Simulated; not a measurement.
# SiNi (Pnma): notebook, part 2 of 2

Earlier steps stand in the parts before.

## 5. Relaxation of cell and atoms, BLYP+D3(BJ), collinear spin, ferromagnetic start

Contents of input.yaml:

```yaml
crystal:
  lattice:
    - [5.1731, 0.0, 0.0]
    - [0.0, 3.3381, 0.0]
    - [0.0, 0.0, 5.6049]
  atoms:
    - { symbol: Ni, position: [0.99221, 0.75, 0.81248], spin: 1.0 }
    - { symbol: Ni, position: [0.50779, 0.25, 0.31248], spin: 1.0 }
    - { symbol: Ni, position: [0.49221, 0.75, 0.68752], spin: 1.0 }
    - { symbol: Ni, position: [0.00779, 0.25, 0.18752], spin: 1.0 }
    - { symbol: Si, position: [0.67872, 0.25, 0.9175] }
    - { symbol: Si, position: [0.82128, 0.75, 0.4175] }
    - { symbol: Si, position: [0.17872, 0.25, 0.5825] }
    - { symbol: Si, position: [0.32128, 0.75, 0.0825] }
hamiltonian:
  xc: blyp
  pseudopotentials: { kind: paw }
  dispersion: d3bj
magnetization:
  spin_polarized: true
kpoints:
  mp_grid: { grid: [5, 8, 5] }
scf:
  occupations: { method: fermi_dirac, width: 0.05 }
output:
  forces: true
  stress: true
  eigenvalues: true
relax:
  f_tol: 0.01
  max_steps: 40
  cell: { stress_tol: 0.05 }
```

Potentials or basis: built-in PAW.

The run is started by

```sh
> dft run input.yaml --threads 4 --pin off --max-ram 11264MiB --backend cpu --events-out ev --progress --plain --runs-dir out
```

Standard output:

```text
Warning: RAYON_NUM_THREADS=4 ignored (pool sized by the plan → 4); use --threads N
Engine: dft, aarch64-unknown-linux-gnu
Pseudopotentials: kind: paw
Pseudopotential: Ni, paw, valence charge 18, recommended cutoff 420 eV (normal), Ni.paw
Pseudopotential: Si, paw, valence charge 4, recommended cutoff 420 eV (normal), Si.paw
Functional definition: BLYP
  parameter beta = 0.0042
  parameter a = 0.04918
  parameter b = 0.132
  parameter c = 0.2533
  parameter d = 0.349
  exchange = b88_x(beta = beta)
[... 168 lines left out ...]
  k-point 44 ↓: bands = ["-88.2570", "-88.2570", "-88.2553", "-88.2553", "-48.8111", "-48.8111", "-48.8085", "-48.8085", "-48.7520", "-48.7520", "-48.7360", "-48.7360", "-48.7313", "-48.7313", "-48.7286", "-48.7286", "6.6144", "6.6144", "6.9093", "6.9093", "8.9297", "8.9297", "9.4471", "9.4471", "11.6841", "11.6841", "11.7745", "11.7745", "12.0261", "12.0261", "12.2746", "12.2746", "12.7752", "12.7752", "12.9131", "12.9131", "13.2503", "13.2503", "13.3337", "13.3337", "13.5358", "13.5358", "13.5975", "13.5975", "17.2117", "17.2117", "18.1421", "18.1421", "18.8756", "18.8756", "19.6066", "19.6066", "21.1908", "21.1908", "21.6721", "21.6721"]
--- Relaxed structure (5 steps of the walk, 5 accepted, 1 SCFs on fresh bases) ---
  F+E_penalty+E_count = -25961.70505731 eV   max|allowed force component| = 1.240e-3 eV/Å   (the final SCF, on the basis selected at the relaxed cell)
  cell:  # Å, volume = 95.0412 Å³
    - [5.086960686856453, -2.168260100941233e-33, 6.3641115943345644e-18]
    - [-1.3980407292990447e-33, 3.3518567590774095, -3.500583773963361e-34]
    - [6.8953256413148405e-18, -5.877721456723059e-34, 5.574014240019162]
  atoms:
    - { symbol: Ni, position: [0.9925603179345895, 0.7499999999999999, 0.8092633387853555] }
    - { symbol: Ni, position: [0.5074396820654102, 0.25, 0.30926333878535534] }
    - { symbol: Ni, position: [0.4925603179345897, 0.7499999999999999, 0.6907366612146446] }
    - { symbol: Ni, position: [0.00743968206541038, 0.25, 0.1907366612146446] }
    - { symbol: Si, position: [0.6807485177355318, 0.25, 0.9158679779412251] }
    - { symbol: Si, position: [0.8192514822644685, 0.7499999999999999, 0.4158679779412251] }
    - { symbol: Si, position: [0.18074851773553163, 0.25, 0.5841320220587749] }
    - { symbol: Si, position: [0.3192514822644684, 0.7499999999999999, 0.08413202205877485] }
```

It took 67 s on 4 threads of Arm Neoverse V1, shared host; peak memory 0.71 GiB.

What came out:

```yaml
Free_energy: -25961.7051 eV
Relaxed_volume: 11.88 Å³/atom
Relaxed_cell: a = 5.087 Å, b = 3.352 Å, c = 5.574 Å, α = 90.00°, β = 90.00°, γ = 90.00°
Space_group_after_relaxing_to_0.05_Å: Pnma (No. 62)
Energy_gained_by_relaxing: 4.6 meV/atom
Ionic_steps: 6
Pressure_after_relaxing: 0.0 GPa
Band_gap_on_the_k_mesh: none (metal or under the smearing width)
Net_moment: 0.00 μB per cell
Absolute_moment: 0.00 μB per cell
```

The path:
```csv
step,energy change (eV),largest force (eV/Å),volume (Å³)
1,0.0000,0.2157,96.79
2,-0.0266,0.1189,95.93
3,-0.0371,0.0241,94.86
4,-0.0373,0.0112,95.02
5,-0.0373,0.0016,95.04
6,-0.0367,0.0015,95.04
```

Final structure:
```
CELL_PARAMETERS angstrom
5.08696 0.00000 0.00000
0.00000 3.35186 0.00000
0.00000 0.00000 5.57401
ATOMIC_POSITIONS crystal
Ni 0.99256 0.75000 0.80926
Ni 0.50744 0.25000 0.30926
Ni 0.49256 0.75000 0.69074
Ni 0.00744 0.25000 0.19074
Si 0.68075 0.25000 0.91587
Si 0.81925 0.75000 0.41587
Si 0.18075 0.25000 0.58413
Si 0.31925 0.75000 0.08413
```

Caveat: the plane-wave basis is chosen anew once the cell has moved, so the energies of steps on either side of that aren't comparable; pairwise dispersion overbinds metals, which lowers pressure and volume; the PAW data sets come from PBE, with cores solved anew for the run's functional, which leaves a small shift of forces and pressure; the starting moments weren't kept.

## 6. Overview

```csv
level,gap on the mesh (eV),pressure (GPa),moment (μB),relaxed volume (Å³/atom)
LDA,none,0.0,0.00,11.52
RPBE+D3(BJ),none,0.0,0.00,10.09
PBEsol+D3(BJ),none,0.0,0.00,11.44
BLYP+D3(BJ),none,0.0,0.00,11.88
```

Alike in all rows: task relaxation of cell and atoms; potentials or basis built-in PAW; spin collinear, ferromagnetic start; cell relaxed; k mesh 5 × 8 × 5; cutoff (eV) 420; smearing fermi-dirac 0.05 eV.

Caveats: the plane-wave basis is chosen anew once the cell has moved, so the energies of steps on either side of that aren't comparable; the PAW data sets come from PBE, with cores solved anew for the run's functional, which leaves a small shift of forces and pressure; the starting moments weren't kept; pairwise dispersion overbinds metals, which lowers pressure and volume (some runs); the volume moved by over 15 % (some runs); the volume moved by -17 % from the deposited cell, more than functionals usually miss (some runs).

Absolute energies hang on the potentials; compare differences alone.

## 7. Comparison with measurements

Step 2. The cell as given is a measured one (12.10 Å³/atom); LDA puts the equilibrium volume -4.8 % from it, thermal expansion not counted.

Step 3. The cell as given is a measured one (12.10 Å³/atom); RPBE+D3(BJ) puts the equilibrium volume -16.6 % from it, thermal expansion not counted.

Step 4. The cell as given is a measured one (12.10 Å³/atom); PBEsol+D3(BJ) puts the equilibrium volume -5.4 % from it, thermal expansion not counted.

Step 5. The cell as given is a measured one (12.10 Å³/atom); BLYP+D3(BJ) puts the equilibrium volume -1.8 % from it, thermal expansion not counted.
